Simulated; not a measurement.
## In2SbAs at several levels of theory

One geometry, relaxed with PBE, and single points on it; plane waves with PAW potentials, scalar-relativistic unless the row names spin-orbit coupling. No spin polarisation. Meshes are on the primitive cell of 4 atoms. Gaps are the least over mesh and band path; pressure is positive in compression. Smearing is Gaussian, 0.10 eV.

```cif
data_structure
_symmetry_space_group_name_H-M 'R3m:H'
_symmetry_Int_Tables_number 160
_cell_length_a 4.5359
_cell_length_b 4.5359
_cell_length_c 22.2392
_cell_angle_alpha 90.000
_cell_angle_beta 90.000
_cell_angle_gamma 120.000
_cell_volume 396.26
loop_
_atom_site_label
_atom_site_type_symbol
_atom_site_symmetry_multiplicity
_atom_site_Wyckoff_symbol
_atom_site_fract_x
_atom_site_fract_y
_atom_site_fract_z
_atom_site_occupancy
In1 In 3 a 0.00000 0.00000 0.00486 1
In2 In 3 a 0.33333 0.66667 0.16207 1
Sb1 Sb 3 a 0.33333 0.66667 0.29115 1
As1 As 3 a 0.00000 0.00000 0.12526 1
```

```tsv
level	cutoff (eV)	k mesh	gap (eV)	pressure (GPa)	rough cost with bands (core-min)
PBE	420	12×12×12	0	0.0	8
```

Task: What does PBEsol give on the same cell?

Result:
```csv
level,cutoff (eV),k mesh,gap (eV),pressure (GPa),rough cost with bands (core-min)
PBEsol,420,12×12×12,0,-2.2,8
```

Spin-orbit coupling is left out except in a row that names it, which matters for the bands of heavy elements.

Hardware used for the timed runs behind this: one thread of Arm Neoverse V1. The hosts were shared, and the program was a development build.
